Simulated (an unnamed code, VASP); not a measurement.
# LiF (Griceite): VASP beside the unnamed code, part 2 of 2

Wanted: the spread between two codes on one cell, functional and k mesh. The cell is taken from a series of runs on this material, whose earlier steps may have relaxed, scaled, displaced or heated it; both programs get it as it stands.

VASP 6.6.1 and the unnamed code.

So far: The starting structure; the unnamed code: dielectric response, LDA; VASP: dielectric response, LDA.

## Step 3: VASP: dielectric response, LDA (continued)

Level of this step: LDA; plane waves and PAW (Li_sv, F) (VASP).

Numbers of over 12 decimals in the logs are rounded to 6 here.

From OUTCAR (step 3):

```text
ion  position               nearest neighbor table
   1  0.000  0.000  0.000-   2 1.95   2 1.95   2 1.95   2 1.95   2 1.95   2 1.95
   2  0.500  0.500  0.500-   1 1.95   1 1.95   1 1.95   1 1.95   1 1.95   1 1.95

  LATTYP: Found a face centered cubic cell.
 ALAT       =     3.9089683632

 Subroutine GETGRP returns: Found 48 space group operations
 (whereof 48 operations were pure point group operations)

The static configuration has the point symmetry O_h .

 Found     29 irreducible k-points:

   k-points           NKPTS =     29   k-points in BZ     NKDIM =     29   number of bands    NBANDS=     11

   dimension x,y,z NGX =    24 NGY =   24 NGZ =   24
   dimension x,y,z NGXF=    48 NGYF=   48 NGZF=   48

   ENCUT  =  650.0 eV  47.77 Ry    6.91 a.u.   5.75  5.75  5.75*2*pi/ulx,y,z

   NELECT =      10.0000    total number of electrons

 k-points in reciprocal lattice and weights: Automatic mesh
   0.00000000  0.00000000  0.00000000       0.002
   0.12500000  0.00000000  0.00000000       0.016
   0.25000000  0.00000000  0.00000000       0.016
   0.37500000  0.00000000  0.00000000       0.016
   0.50000000  0.00000000  0.00000000       0.008
   0.12500000  0.12500000  0.00000000       0.012
   0.25000000  0.12500000  0.00000000       0.047
   0.37500000  0.12500000  0.00000000       0.047
   0.50000000  0.12500000  0.00000000       0.047
[...]
-0.37500000  0.50000000  0.12500000       0.023
  -0.25000000  0.50000000  0.25000000       0.012

 average (electrostatic) potential at core
       1 -62.9959       2 -76.1552

  Total       -0.0839512     -0.0839512     -0.0839512      0.0000000      0.0000000     -0.0000000
  in kB       -9.0076384     -9.0076384     -9.0076384      0.0000000      0.0000000     -0.0000000
  external PRESSURE =      -9.0076384 kB  Pullay stress =       0.0000000 kB

  energy-cutoff  :      650.00
  volume of cell :       14.93
      direct lattice vectors                 reciprocal lattice vectors
     0.000000000  1.954484182  1.954484182    -0.255821973  0.255821973  0.255821973
     1.954484182  0.000000000  1.954484182     0.255821973 -0.255821973  0.255821973
     1.954484182  1.954484182  0.000000000     0.255821973  0.255821973 -0.255821973

 POSITION                                       TOTAL-FORCE (eV/Angst)
 -----------------------------------------------------------------------------------
      0.00000      0.00000      0.00000         0.000000      0.000000     -0.000000
      1.95448      1.95448      1.95448        -0.000000     -0.000000      0.000000
 -----------------------------------------------------------------------------------
    total drift:                               -0.000000     -0.000000      0.000000

 MACROSCOPIC STATIC DIELECTRIC TENSOR (including local field effects in DFT)
 ------------------------------------------------------
           2.110169    -0.000000    -0.000000
          -0.000000     2.110169     0.000000
          -0.000000     0.000000     2.110169
 ------------------------------------------------------

 PIEZOELECTRIC TENSOR (including local field effects)  for field in x, y, z        (C/m^2)
          XX          YY          ZZ          XY          YZ          ZX
  --------------------------------------------------------------------------------
  x     0.00000     0.00000     0.00000     0.00000     0.00000     0.00000
  y     0.00000     0.00000     0.00000     0.00000     0.00000     0.00000
  z     0.00000     0.00000     0.00000     0.00000     0.00000     0.00000

 BORN EFFECTIVE CHARGES (including local field effects) (in |e|, cummulative output)
 ---------------------------------------------------------------------------------
 ion    1
    1     1.03798    -0.00000     0.00000
    2    -0.00000     1.03798    -0.00000
    3     0.00000     0.00000     1.03798
 ion    2
    1    -1.03798     0.00000    -0.00000
    2     0.00000    -1.03798     0.00000
    3    -0.00000    -0.00000    -1.03798
```

## Step 4: Comparison

Known differences besides the potentials themselves: fixed occupations in the unnamed code, narrow Gaussian smearing in VASP; the cutoff is 420 eV in the unnamed code and 650 eV in VASP; VASP's log shows a relativistic correction to its local exchange, the unnamed code's none. Total energies have different zeros and are not compared.

Both answers:

```tsv
quantity	unnamed code	VASP	difference
ε∞ xx	2.12	2.11	+0.38 %
ε∞ yy	2.12	2.11	+0.38 %
ε∞ zz	2.12	2.11	+0.38 %
Born charge of Li1 (mean of the diagonal) (e)	1.04	1.04	0.00
Born charge of F2 (mean of the diagonal) (e)	-1.04	-1.04	0.00
```

## Step 5: VASP: dielectric response, PBE

The response to a field tests empty states and converges slowly with the mesh. The cell compared in this pair holds 16.83 Å³, against 14.93 Å³ for the pair before.

File INCAR:

```
SYSTEM = LiF
PREC = Accurate
ENCUT = 650
EDIFF = 1E-08
NELM = 120
ISMEAR = 0
SIGMA = 0.01
LREAL = .FALSE.
ALGO = Normal
GGA = PE
NBANDS = 11
LORBIT = 11
LWAVE = .FALSE.
LCHARG = .FALSE.
ISIF = 2
LEPSILON = .TRUE.
LASPH = .TRUE.
GGA_COMPAT = .FALSE.
EFERMI = MIDGAP
KPAR = 2
```

File POSCAR:

```
LiF
1.0
    0.0000000000      2.0338775761      2.0338775761
    2.0338775761      0.0000000000      2.0338775761
    2.0338775761      2.0338775761      0.0000000000
Li F
1 1
Direct
    0.0000000000      0.0000000000      0.0000000000
    0.5000000000      0.5000000000      0.5000000000
```

File KPOINTS:

```
Automatic mesh
0
Gamma
8 8 8
0 0 0
```

Potentials, in the order of the species: Li_sv and F (PBE family, release 64).

The run is started by

```
> mpirun -np 2 vasp_std
```

Output:

```text
[banner, memory and clock lines left out]
running    2 mpi-ranks, on    1 nodes
[...]
LDA part: xc-table for (Slater+PW92), standard interpolation
 POSCAR, INCAR and KPOINTS ok, starting setup
[...]
entering main loop
       N       E                     dE             d eps       ncg     rms          rms(c)
DAV:   1     0.405594428701E+02    0.40559E+02   -0.63128E+03   646   0.109E+03
DAV:   2    -0.862054469355E+01   -0.49180E+02   -0.47814E+02   748   0.218E+02
DAV:   3    -0.101307668875E+02   -0.15102E+01   -0.15039E+01   821   0.342E+01
DAV:   4    -0.101541485128E+02   -0.23382E-01   -0.23379E-01   791   0.472E+00
[...]
DAV:  13    -0.964475550492E+01   -0.81631E-07   -0.52237E-08   805   0.222E-03    0.269E-04
DAV:  14    -0.964475553070E+01   -0.25782E-07   -0.39891E-09   650   0.605E-04    0.601E-05
DAV:  15    -0.964475553383E+01   -0.31249E-08   -0.15122E-09   493   0.346E-04
   1 F= -.96447555E+01 E0= -.96447555E+01  d E =0.000000E+00
 Linear response reoptimize wavefunctions to high precision
[...]
RMM:  10    -0.538333198212E-01   -0.31423E-06   -0.13793E-06  2851   0.923E-04    0.104E-05
RMM:  11    -0.538331511918E-01    0.16863E-06   -0.22146E-06  2650   0.427E-04    0.873E-06
 change of polarisation eV/A/(eV/A) component  2 :     0.013     0.097    -0.005
 dielectric tensor                  component  2 :     0.141     2.048    -0.056
 Linear response to external field, progress :
  Direction:   3
       N       E                     dE             d eps       ncg     rms          rms(c)
RMM:   1    -0.471906377204E-01   -0.47191E-01   -0.11185E-01  2829   0.183E+00
RMM:   2    -0.489516900542E-01   -0.17611E-02   -0.47518E-03  2575   0.480E-01    0.354E-01
RMM:   3    -0.494639856640E-01   -0.51230E-03   -0.16405E-03  2553   0.316E-01    0.215E-01
RMM:   4    -0.532108100686E-01   -0.37468E-02   -0.10886E-03  2440   0.320E-01    0.228E-02
[...]
RMM:   9    -0.538330123206E-01    0.19786E-05   -0.10374E-06  2836   0.215E-03    0.449E-05
RMM:  10    -0.538333271213E-01   -0.31480E-06   -0.17096E-06  2846   0.927E-04    0.104E-05
RMM:  11    -0.538331618513E-01    0.16527E-06   -0.42856E-06  2639   0.439E-04    0.904E-06
 change of polarisation eV/A/(eV/A) component  3 :    -0.001     0.007     0.097
 dielectric tensor                  component  3 :    -0.009     0.073     2.048
 Born effective charges drift removed
```

Parts of OUTCAR (step 5):

```text
  Total       -0.0967533     -0.0967533     -0.0967533      0.0000000     -0.0000000     -0.0000000
  in kB       -9.2123796     -9.2123796     -9.2123796      0.0000000     -0.0000000     -0.0000000
  external PRESSURE =      -9.2123796 kB  Pullay stress =       0.0000000 kB

 POSITION                                       TOTAL-FORCE (eV/Angst)
 -----------------------------------------------------------------------------------
      0.00000      0.00000      0.00000         0.000000      0.000000     -0.000000
      2.03388      2.03388      2.03388        -0.000000     -0.000000      0.000000
 -----------------------------------------------------------------------------------
    total drift:                               -0.000000     -0.000000      0.000000

 MACROSCOPIC STATIC DIELECTRIC TENSOR (including local field effects in DFT)
 ------------------------------------------------------
           2.048486     0.000000    -0.000000
           0.000000     2.048486     0.000000
           0.000000     0.000000     2.048486
 ------------------------------------------------------

[... 1 part as in an earlier step ...]

[... 1 further part left out ...]
```

## Step 6: unnamed code: dielectric response, PBE

The same cell, functional and mesh now go to the unnamed code, which takes its cutoff from its data sets.

The cell is taken from a series of runs on this material, whose earlier steps may have relaxed, scaled, displaced or heated it; both programs get it as it stands.

File input.yaml:

```yaml
crystal:
  lattice:
    - [0.0, 2.0338775761, 2.0338775761]
    - [2.0338775761, 0.0, 2.0338775761]
    - [2.0338775761, 2.0338775761, 0.0]
  atoms:
    - { symbol: Li, position: [0.0, 0.0, 0.0] }
    - { symbol: F, position: [0.5, 0.5, 0.5] }
kpoints:
  mp_grid: { grid: [8, 8, 8] }
hamiltonian:
  xc: pbe
scf:
  occupations: { method: fixed }
output:
  eigenvalues: true
dielectric: {}
```

The run is started by

```
> dft run input.yaml --threads 4 --pin off --max-ram 8192MiB --backend cpu --events-out ev --progress --plain --runs-dir out
```

Output:

```text
[...]
Crystal: 2 atoms, lattice volume = 16.827 Å³
Basis set: ecut = 420 eV, 331 PW (Γ), exchange–correlation on 40×40×40 points (8 copies of the dense FFT grid, shifted against one another)
Bands: 9, of which v1, the nominal top of the filled ones, is band 5 counted from 1 (4 counted from 0)
Symmetry: 48 space group operations
k-points: 59 of 512 (irreducible under 8 space group operations, time reversal used)
[...]
2.049108     0.000000    -0.000000
        0.000000     2.049108    -0.000000
        0.000000     0.000000     2.049108
  Born effective charges Z* (e; rows j = field, columns β = displacement):
    site 0:
         1.05422    0.00000    0.00000
        -0.00000    1.05422    0.00000
         0.00000    0.00000    1.05422
    site 1:
        -1.05422   -0.00000    0.00000
         0.00000   -1.05422   -0.00000
         0.00000   -0.00000   -1.05422
  Z* charge neutrality: 1.767e-5 e pre-enforcement
[...]
[key lines of the parts left out:]
SCF converged after 9 iterations
Free energy (F): -1016.170860 eV
Fermi energy:    0.764940 eV
```

Run time: 1.2 s. Hardware: 4 threads of Arm Neoverse V2, shared host; peak memory 0.27 GiB.

## Step 7: Side by side

Both answers:

```tsv
quantity	unnamed code	VASP	difference
ε∞ xx	2.05	2.05	+0.03 %
ε∞ yy	2.05	2.05	+0.03 %
ε∞ zz	2.05	2.05	+0.03 %
Born charge of Li1 (mean of the diagonal) (e)	1.05	1.05	0.00
Born charge of F2 (mean of the diagonal) (e)	-1.05	-1.05	0.00
```

## Step 8: VASP: dielectric response, r2SCAN

The response to a field tests empty states and converges slowly with the mesh. The cell compared in this pair holds 16.34 Å³, against 16.83 Å³ for the pair before.

File INCAR:

```
SYSTEM = LiF
PREC = Accurate
ENCUT = 720
EDIFF = 1E-08
NELM = 120
ISMEAR = 0
SIGMA = 0.01
LREAL = .FALSE.
ALGO = Normal
METAGGA = R2SCAN
LASPH = .TRUE.
NBANDS = 11
LORBIT = 11
LWAVE = .FALSE.
LCHARG = .FALSE.
ISIF = 2
LCALCEPS = .TRUE.
LPEAD = .TRUE.
GGA_COMPAT = .FALSE.
EFERMI = MIDGAP
LMIXTAU = .TRUE.
KPAR = 2
```

File POSCAR:

```
LiF
1.0
    0.0000000000      2.0140000000      2.0140000000
    2.0140000000      0.0000000000      2.0140000000
    2.0140000000      2.0140000000      0.0000000000
Li F
1 1
Direct
    0.0000000000      0.0000000000      0.0000000000
    0.5000000000      0.5000000000      0.5000000000
```

KPOINTS is that of step 5.

The run is started by

```
> mpirun -np 2 vasp_std
```

Output:

```text
[banner, memory and clock lines left out]
running    2 mpi-ranks, on    1 nodes
[...]
[... a notice as in an earlier step ...]

 LDA part: xc-table for (None), standard interpolation
 POSCAR, INCAR and KPOINTS ok, starting setup
[...]
entering main loop
       N       E                     dE             d eps       ncg     rms          rms(c)
DAV:   1     0.419993244985E+02    0.41999E+02   -0.66532E+03   638   0.119E+03
DAV:   2    -0.133293722134E+02   -0.55329E+02   -0.53719E+02   728   0.231E+02
DAV:   3    -0.149575526926E+02   -0.16282E+01   -0.16215E+01   848   0.378E+01
DAV:   4    -0.149770789381E+02   -0.19526E-01   -0.19523E-01   816   0.422E+00
[...]
DAV:  20    -0.119053233011E+02   -0.67643E-07   -0.47505E-10   463   0.291E-04    0.731E-06
DAV:  21    -0.119053233459E+02   -0.44781E-07   -0.33393E-10   448   0.232E-04    0.136E-05
DAV:  22    -0.119053233366E+02    0.92880E-08   -0.20176E-11   463   0.570E-05
       N       E                     dE             d eps       ncg     rms          rms(c)
[...]
p_tot=( -0.141E+02 -0.141E+02 -0.141E+02 )
dp_tot=( -0.866E-07 -0.956E-07  0.845E-03 )  diag[e(oo)]=(    ---      ---    1.93554 )
DMP:   7    -0.119053277195E+02   -0.36860E-07   -0.32644E-07  1650   0.112E-06  -0.578E-07
 p_tot=( -0.141E+02 -0.141E+02 -0.141E+02 )
dp_tot=( -0.846E-07 -0.935E-07  0.821E-03 )  diag[e(oo)]=(    ---      ---    1.90936 )
DMP:   8    -0.119053277367E+02   -0.17209E-07   -0.37260E-07  1650   0.912E-07   0.369E-08
 p_tot=( -0.141E+02 -0.141E+02 -0.141E+02 )
dp_tot=( -0.874E-07 -0.966E-07  0.842E-03 )  diag[e(oo)]=(    ---      ---    1.93205 )
DMP:   9    -0.119053277617E+02   -0.24997E-07   -0.19889E-07  1650   0.338E-07   0.307E-07
 p_tot=( -0.141E+02 -0.141E+02 -0.141E+02 )
dp_tot=( -0.908E-07 -0.101E-06  0.871E-03 )  diag[e(oo)]=(    ---      ---    1.96516 )
DMP:  10    -0.119053277727E+02   -0.11021E-07   -0.64538E-08  1650   0.139E-07   0.426E-08
 p_tot=( -0.141E+02 -0.141E+02 -0.141E+02 )
dp_tot=( -0.927E-07 -0.103E-06  0.889E-03 )  diag[e(oo)]=(    ---      ---    1.98419 )
DMP:  11    -0.119053277761E+02   -0.33444E-08   -0.43938E-08  1650   0.110E-07  -0.116E-09
 final diagonalization full
 p_tot=( -0.141E+02 -0.141E+02 -0.141E+02 )
dp_tot=( -0.928E-07 -0.103E-06  0.891E-03 )  diag[e(oo)]=(    ---      ---    1.98641 )
   1 F= -.11905328E+02 E0= -.11905328E+02  d E =0.000000E+00
```

OUTCAR, selected parts (step 8):

```text
 MACROSCOPIC STATIC DIELECTRIC TENSOR (including local field effects)
 ------------------------------------------------------
           1.986451    -0.000000    -0.000000
          -0.000000     1.986451    -0.000000
           0.000000    -0.000000     1.986451
 ------------------------------------------------------

  Total       -0.2929593     -0.2929593     -0.2929593      0.0000000     -0.0000000      0.0000000
  in kB      -28.7282729    -28.7282729    -28.7282729      0.0000000     -0.0000000      0.0000000
  external PRESSURE =     -28.7282729 kB  Pullay stress =       0.0000000 kB

 POSITION                                       TOTAL-FORCE (eV/Angst)
 -----------------------------------------------------------------------------------
      0.00000      0.00000      0.00000        -0.000000      0.000000     -0.000000
      2.01400      2.01400      2.01400         0.000000     -0.000000      0.000000
 -----------------------------------------------------------------------------------
    total drift:                                0.000000      0.000000      0.000000

[... 1 part as in an earlier step ...]

[... 1 further part left out ...]
```

## Step 9: unnamed code: dielectric response, r2SCAN

The same cell, functional and mesh now go to the unnamed code, which takes its cutoff from its data sets.

The cell is taken from a series of runs on this material, whose earlier steps may have relaxed, scaled, displaced or heated it; both programs get it as it stands.

input.yaml, the sections that differ from step 6:

```yaml
crystal:
  lattice:
    - [0.0, 2.014, 2.014]
    - [2.014, 0.0, 2.014]
    - [2.014, 2.014, 0.0]
  atoms:
    - { symbol: Li, position: [0.0, 0.0, 0.0] }
    - { symbol: F, position: [0.5, 0.5, 0.5] }
hamiltonian:
  xc: r2scan
# kpoints, scf, output, dielectric: as in step 6
```

The run is started by

```
> dft run input.yaml --threads 4 --pin off --max-ram 8192MiB --backend cpu --events-out ev --progress --plain --runs-dir out
```

Output:

```text
[...]
Crystal: 2 atoms, lattice volume = 16.338 Å³
Basis set: ecut = 500 eV, 411 PW (Γ), exchange–correlation on 96×96×96 points (64 copies of the dense FFT grid, shifted against one another)
Bands: 9, of which v1, the nominal top of the filled ones, is band 5 counted from 1 (4 counted from 0)
Symmetry: 48 space group operations
k-points: 59 of 512 (irreducible under 8 space group operations, time reversal used)
[...]
1.984238    -0.000000     0.000000
        0.000000     1.984238    -0.000000
        0.000000     0.000000     1.984238
  Born effective charges Z* (e; rows j = field, columns β = displacement):
    site 0:
         1.04606    0.00000    0.00000
        -0.00000    1.04606    0.00000
         0.00000   -0.00000    1.04606
    site 1:
        -1.04606   -0.00000    0.00000
         0.00000   -1.04606   -0.00000
         0.00000    0.00000   -1.04606
  Z* charge neutrality: 5.786e-5 e pre-enforcement
[...]
[key lines of the parts left out:]
SCF converged after 7 iterations
Free energy (F): -1018.328864 eV
Fermi energy:    0.367818 eV
```

Run time: 1.7 s. Hardware: 4 threads of Arm Neoverse V2, shared host; peak memory 0.43 GiB.

## Step 10: Comparison

What differs besides the data sets and the points named for the pairs above, as far as they apply: VASP keeps PBE cores, the unnamed code makes them for the functional; the cutoff is 500 eV in the unnamed code and 720 eV in VASP; VASP takes ε∞ from a finite field, the unnamed code from linear response. Total energies have different zeros and are not compared.

Both answers:

```tsv
quantity	unnamed code	VASP	difference
ε∞ xx	1.98	1.99	-0.11 %
ε∞ yy	1.98	1.99	-0.11 %
ε∞ zz	1.98	1.99	-0.11 %
Born charge of Li1 (mean of the diagonal) (e)	1.05	1.06	-0.02
Born charge of F2 (mean of the diagonal) (e)	-1.05	-1.06	+0.02
```

## Step 11: Summary of results

```json
{
  "difference in ε∞ xx (dielectric response, LDA)": "0.38 %",
  "difference in ε∞ xx (dielectric response, PBE)": "0.030 %",
  "difference in ε∞ xx (dielectric response, r2SCAN)": "-0.11 %"
}
```

**Reading.** The difference in ε∞ xx is 0.38 % (dielectric response, LDA), within the 5 % picked in this series as the mark of a large difference. Such differences can come from data sets, numerical settings and the points named under the comparisons, not from the functional's error against experiment.

[Lines on the potential files, build, host, timing and source positions are cut from VASP's logs without a mark.]

[Logs are printed without paths, hosts, clocks, repeated set-up lines and the standing remarks that a program may print on its own settings, such as how far it seeks lower states.]

[Hosts, paths, dates, database ids (printed as entryN), source tags and the programs' standing remarks are cut or masked in the printed files.]

[VASP runs that did not converge can be left out without a line of their own.]
